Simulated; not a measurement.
Runs of the program on TaCuN2. Symmetry: R-3m, No. 166, trigonal system. Conventional cell: a = 3.136 Å, b = 3.136 Å, c = 17.438 Å, α = 90.00°, β = 90.00°, γ = 120.00°. Ta (site symmetry -3m) is surrounded by 6 N at 1.99 Å. Around Cu (site symmetry -3m) lie 2 N at 2.08 Å. Around N (site symmetry 3m) lie 3 Ta at 1.99 Å and 1 Cu at 2.08 Å.

```csv
level,share of exact exchange,gap on the mesh (eV),pressure (GPa),largest force (eV/Å)
r2SCAN0 form with a typed share of exact exchange,0,(a),(d),6.72
r2SCAN0 form with a typed share of exact exchange,0.15,2.32,20.0,6.71
r2SCAN0,0.25,(c),19.5,(b)
r2SCAN0 form with a typed share of exact exchange,0.1,1.97,20.3,6.72
r2SCAN0 form with a typed share of exact exchange,0.35,3.71,19.0,6.67
```

Alike in all rows: task single point; potentials or basis built-in PAW; no spin polarisation; cell as given; k mesh 6 × 6 × 6; cutoff (eV) 500; smearing fermi-dirac 0.05 eV.

Q: Fill in the values left out.

A: (a) 1.30; (b) 6.70; (c) 3.01; (d) 20.9.

Caveats: spin-orbit coupling is left out, which moves the levels of the heavy elements; the PAW data sets come from PBE, with cores solved anew for the run's functional, which leaves a small shift of forces and pressure; forces of over 1 eV/Å show positions far from the minimum, so gaps and moduli don't describe the material at rest; the thresholds are loose for stress (some runs).

A k mesh can miss the band edges, and the runs leave out spin-orbit coupling on Ta.

Run times: 5 timed runs behind this (inputs of 4 atoms) took 5.9 to 96 s of wall time each (median 79 s), on 2 threads of Arm Neoverse V1. For example: r2SCAN0 single point, 90 s. Launch command: `dft run input.yaml --threads 2 --pin off --max-ram 5632MiB --backend cpu --events-out ev --progress --plain --runs-dir out`. The hosts were shared with other jobs. The program was a development build.
